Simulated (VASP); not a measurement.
# AlPt3 (Pm-3m) in VASP: a run that goes wrong, beside a sound one

Two runs on AlPt3: the first has a flaw, the second is sound.

Everything below comes from runs of VASP 6.6.1. Logs are shortened: lines on timing, memory, paths and dates and some standing lists are left out, and cuts for length are marked.

## (1) The crystal as given

The structure is cubic, space group Pm-3m (No. 221). Conventional cell: a = 3.890 Å, b = 3.890 Å, c = 3.890 Å, α = 90.00°, β = 90.00°, γ = 90.00°. Around Pt (site symmetry 4/mmm) lie 8 Pt at 2.75 Å and 4 Al at 2.75 Å. Around Al (site symmetry m-3m) lie 12 Pt at 2.75 Å.

The cell comes from a database or a generator and needn't be the stable form of this composition.

## (2) A run with an altered input

Contents of INCAR:

```
PREC = Accurate
ENCUT = 520
EDIFF = 1E-7
ISMEAR = -5
SIGMA = 0.05
LREAL = F
LASPH = T
NELM = 95
ALGO = Normal
ISIF = 2
LWAVE = F
LCHARG = F
LMAXMIX = 4
METAGGA = R2SCAN
LMIXTAU = T
LORBIT = 11
ISPIN = 2
MAGMOM = 1.0 1.0 1.0
NEDOS = 1001
```

Contents of KPOINTS:

```
Automatic mesh
0
Gamma
  5 5 5
```

Contents of POSCAR:

```
AlPt3
1.0
    3.8899317400      0.0000000000      0.0000000000
    0.0000000000      3.8899317400      0.0000000000
    0.0000000000      0.0000000000      3.8899317400
Pt Al
3 1
Direct
    0.5000000000      0.0000000000      0.5000000000
    0.5000000000      0.5000000000      0.0000000000
    0.0000000000      0.5000000000      0.5000000000
    0.0000000000      0.0000000000      0.0000000000
```

Potentials or basis: VASP PAW PBE potentials, release 64 (Pt, Al).

On the command line:

```
$ cat potpaw_PBE.64/Pt/POTCAR potpaw_PBE.64/Al/POTCAR > POTCAR
$ mpirun -np 1 vasp_std > vasp.out
```

OUTCAR:

```text
PREC = Accurate
   ENCUT = 520
   EDIFF = 1E-7
   ISMEAR = -5
   LREAL = F
   LASPH = T
   NELM = 95
   ISIF = 2
   METAGGA = R2SCAN
   LORBIT = 11
   ISPIN = 2
```

On the terminal:

```text
POSCAR found type information on POSCAR PtAl
 POSCAR found :  2 types and       4 ions
[... 17 lines left out ...]

1
```

stdout:

```text
POSCAR found type information on POSCAR PtAl
 POSCAR found :  2 types and       4 ions
 -----------------------------------------------------------------------------
|                                                                             |
|     EEEEEEE  RRRRRR   RRRRRR   OOOOOOO  RRRRRR      ###     ###     ###     |
|     E        R     R  R     R  O     O  R     R     ###     ###     ###     |
|     E        R     R  R     R  O     O  R     R     ###     ###     ###     |
|     EEEEE    RRRRRR   RRRRRR   O     O  RRRRRR       #       #       #      |
|     E        R   R    R   R    O     O  R   R                               |
|     E        R    R   R    R   O     O  R    R      ###     ###     ###     |
|     EEEEEEE  R     R  R     R  OOOOOOO  R     R     ###     ###     ###     |
|                                                                             |
|     ERROR: You have set 3 value(s) for MAGMOM; however for                  |
|     spin-polarized calculations (ISPIN=2), MAGMOM has to be a list of       |
|     NIONS values. NIONS=4 in your calculation.                              |
|                                                                             |
|       ---->  I REFUSE TO CONTINUE WITH THIS SICK JOB ... BYE!!! <----       |
|                                                                             |
 -----------------------------------------------------------------------------

1
```

It took 0.5 s on 1 thread of AMD EPYC 7R13 (Zen 3), shared host.

The input was rejected before any iteration. What is wrong with the input: wrong count of starting moments (ISPIN = 2; MAGMOM = 1.0 1.0 1.0).

## (3) Density of states, r2SCAN

INCAR, as its differences from that of step 2:

```diff
@@ -7,3 +7,3 @@
 LASPH = T
-NELM = 95
+NELM = 80
 ALGO = Normal
@@ -16,4 +16,2 @@
 LORBIT = 11
-ISPIN = 2
-MAGMOM = 1.0 1.0 1.0
-NEDOS = 1001
+NEDOS = 2001
```

KPOINTS is that of step 2.

POSCAR is that of step 2.

Potentials or basis: VASP PAW PBE potentials, release 64 (Pt, Al).

On the command line:

```
$ cat potpaw_PBE.64/Pt/POTCAR potpaw_PBE.64/Al/POTCAR > POTCAR
$ mpirun -np 1 vasp_std > vasp.out
```

Wall time 91 s (1 thread of AMD EPYC 7R13 (Zen 3), shared host); peak memory 0.14 GiB.

It converged, with:

* Free energy: -164.1417 eV
* Pressure: -0.3 GPa
* Band gap on the k mesh: none (metal or under the smearing width)
* Valence electrons inside the program's atomic spheres: Pt 9.41; Al 0.69

Levels at points of the mesh, in eV from the Fermi level:
| k point | band 14 | band 15 | band 16 | band 17 | band 18 | band 19 |
| --- | --- | --- | --- | --- | --- | --- |
| (0.00, 0.00, 0.00) | 0.32 | 0.32 | 0.32 | 0.75 | 0.75 | 0.75 |

States per cell in windows of 1 eV (zero at the Fermi level; states under -8 eV left out):
| from (eV) | total | Pt1_d | Pt3_d | Pt2_d | Pt1_p | Pt2_p | Pt3_p |
| --- | --- | --- | --- | --- | --- | --- | --- |
| -8.0 | 0.90 | 0.11 | 0.11 | 0.11 | 0.02 | 0.02 | 0.02 |
| -7.0 | 3.57 | 0.65 | 0.65 | 0.65 | 0.06 | 0.06 | 0.06 |
| -6.0 | 4.78 | 1.25 | 1.25 | 1.25 | 0.06 | 0.06 | 0.06 |
| -5.0 | 4.27 | 1.09 | 1.09 | 1.09 | 0.09 | 0.09 | 0.09 |
| -4.0 | 4.48 | 1.18 | 1.18 | 1.18 | 0.12 | 0.12 | 0.12 |
| -3.0 | 4.89 | 1.41 | 1.41 | 1.41 | 0.06 | 0.06 | 0.06 |
| -2.0 | 5.00 | 1.44 | 1.44 | 1.44 | 0.08 | 0.08 | 0.08 |
| -1.0 | 3.16 | 0.77 | 0.77 | 0.77 | 0.12 | 0.12 | 0.12 |
| 0.0 | 1.11 | 0.34 | 0.34 | 0.34 | 0.01 | 0.01 | 0.01 |
| 1.0 | 0.73 | 0.15 | 0.15 | 0.15 | 0.03 | 0.03 | 0.03 |
| 2.0 | 2.03 | 0.34 | 0.34 | 0.34 | 0.10 | 0.10 | 0.10 |
| 3.0 | 0.94 | 0.12 | 0.12 | 0.12 | 0.06 | 0.06 | 0.06 |
| 4.0 | 0.78 | 0.08 | 0.08 | 0.08 | 0.04 | 0.04 | 0.04 |
| 5.0 | 1.01 | 0.07 | 0.07 | 0.07 | 0.06 | 0.06 | 0.06 |
| 6.0 | 0.38 | 0.02 | 0.02 | 0.02 | 0.02 | 0.02 | 0.02 |
| 7.0 | 0.00 | 0.00 | 0.00 | 0.00 | 0.00 | 0.00 | 0.00 |

Caveat: the PAW data sets were made with another functional, which shifts forces and pressure a little; tetrahedron occupations give inexact forces and stress in metals. The run has no spin-orbit coupling, so splittings on Pt are missing.
